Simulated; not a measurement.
Input and command of a plane-wave DFT calculation:

```yaml
crystal:
  lattice:
    - [6.98985191, 0.0, 0.0]
    - [0.0, 6.98985191, 0.0]
    - [0.0, 0.0, 3.66328402]
  atoms:
    - { symbol: Hf, position: [0.67322933, 0.82677067, 0.5] }
    - { symbol: Hf, position: [0.82677067, 0.32677067, 0.5] }
    - { symbol: Hf, position: [0.32677067, 0.17322933, 0.5] }
    - { symbol: Hf, position: [0.17322933, 0.67322933, 0.5] }
    - { symbol: Hf, position: [0.5, 0.5, 0.0] }
    - { symbol: Hf, position: [0.0, 0.0, 0.0] }
    - { symbol: Si, position: [0.62360275, 0.12360275, 0.0] }
    - { symbol: Si, position: [0.87639725, 0.62360275, 0.0] }
    - { symbol: Si, position: [0.12360275, 0.37639725, 0.0] }
    - { symbol: Si, position: [0.37639725, 0.87639725, 0.0] }
basis:
  ecutwfc: 420
kpoints:
  mp_grid: { grid: [6, 6, 10] }
hamiltonian:
  xc: pbe
scf:
  occupations: { method: gaussian, width: 0.1 }
  eigensolver: { kind: davidson }
output:
  forces: true
  stress: true
  eigenvalues: true
```

```bash
dft run input.yaml --threads 2 --pin off --max-ram 5120MiB --backend cpu --events-out ev --progress --plain --runs-dir out
```

Processor: Intel(R) Xeon(R) Processor @ 2.50GHz (Skylake/Cascade Lake), 2 threads, on a host shared with other jobs.

Question: Estimate time, memory and problem size.

Answer: About 110 s on 2 threads of Intel(R) Xeon(R) Processor @ 2.50GHz (Skylake/Cascade Lake) (shared host), peak memory 0.95 GiB. It solves 104 bands at 60 k points (the mesh reduced by symmetry) with about 3489 plane waves, in 9 SCF iterations.
